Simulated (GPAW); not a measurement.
The system is BN.

```
CELL_PARAMETERS angstrom
0.00000 1.81300 1.81300
1.81300 0.00000 1.81300
1.81300 1.81300 0.00000
ATOMIC_POSITIONS crystal
N 0.25000 0.25000 0.25000
B 0.00000 0.00000 0.00000
```

The cell is a database's computed one.

```yaml
Program: GPAW 26.7.0
Task: relaxation of cell and atoms
Functional: LDA
Potentials_or_basis: the program's PAW data sets (release 1.2.1) made for this functional
Cutoff: 800 eV
Basis: pw
k_mesh: 13 × 13 × 13
Occupations: fermi-dirac, width 0.05 eV
Spin: no spin polarisation
```

At the start: pressure -15.5 GPa; volume 5.96 Å³/atom.

Q: Where does the relaxation end?

A: Over 3 steps the energy falls by 9.7 meV/atom and the volume is 5.71 Å³/atom (-4.1 %); space group F-43m (No. 216, to 0.05 Å).

Step by step:
| step | energy change (eV) | largest force (eV/Å) | pressure (GPa) | volume (Å³) |
| --- | --- | --- | --- | --- |
| 1 | 0.0000 | 0.0000 | -15.48 | 11.92 |
| 2 | -0.0110 | 0.0000 | -11.06 | 11.77 |
| 3 | -0.0194 | 0.0000 | 0.39 | 11.43 |

Final structure:
```yaml
crystal:
  lattice:
    - [0.00000, 1.78787, 1.78787]
    - [1.78787, 0.00000, 1.78787]
    - [1.78787, 1.78787, 0.00000]
  atoms:
    - { symbol: N, position: [0.25000, 0.25000, 0.25000] }
    - { symbol: B, position: [0.00000, 0.00000, 0.00000] }
```

Caveat: the real-space grid changes only in steps as the cell moves.

Cost: the LDA cell relaxation behind this (2 atoms in its input) took 32 s of wall time on one thread of Arm Neoverse V2. The host was shared, so the time is rough.
